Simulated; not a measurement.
**ZrH2, one cell by several methods**

```xyz
3
Lattice="-1.7600 1.7600 2.2245 1.7600 -1.7600 2.2245 1.7600 1.7600 -2.2245" Properties=species:S:1:pos:R:3 pbc="T T T"
Zr    0.0000    0.0000    0.0000
H     0.0000    1.7600    1.1122
H     1.7600    0.0000    1.1122
```

Atoms are numbered in the order listed.

The cell is COD entry 2310940, as deposited and not checked against the literature; nothing was relaxed. It is an old determination, and later ones may differ.

Methods: DFT, PBE, PAW with the program's default frozen-core files, scalar-relativistic; DFT, PBE, all-electron PAW with datasets made for the crystal, scalar-relativistic; DFT, PBE, all-electron LAPW, scalar-relativistic.

For PAW: a Γ-centred 12×12×12 k mesh, Fermi–Dirac smearing of 0.02 eV, cutoff 420 eV, no spin polarisation. The crystal-made all-electron datasets (AE datasets) take a cutoff of 280 eV at this cell. LAPW targets a basis error of 1 meV/atom. The runs share mesh, smearing and spin set-up. Plane-wave (PAW) pressures include the program's estimate of the Pulay term.

Stress and pressure are positive in compression.

Spin–orbit coupling is left out, which moves gradients at and beside heavy atoms by some per cent and at worst by a factor of two.

In a metal, gradients converge slowly with the k mesh: the values move by tens of per cent from one mesh to another, at times in sign, so only the comparison on one mesh counts.

Levels count from the Fermi level.

```csv
quantity,PAW,AE datasets,LAPW
pressure (GPa),0.32,0.34,0.34
stress xx (GPa),0.70,0.73,0.73
stress zz (GPa),-0.45,-0.42,-0.42
highest filled level at S0 (eV),-2.844,-2.844,-2.844
lowest empty level at S0 (eV),2.459,2.459,2.459
highest filled level at M (eV),-3.296,-3.295,-3.295
lowest empty level at M (eV),3.789,3.789,3.790
highest filled level at P (eV),-2.056,-2.056,-2.056
lowest empty level at P (eV),1.668,1.668,1.668
field gradient Vzz at Zr1 (10²¹ V/m²),-0.73,-0.72,–
```

Timing: 3 timed runs behind this (inputs of 3 atoms) needed 14 to 19 s of wall time each, on one thread (processor not recorded). The program was a development build.
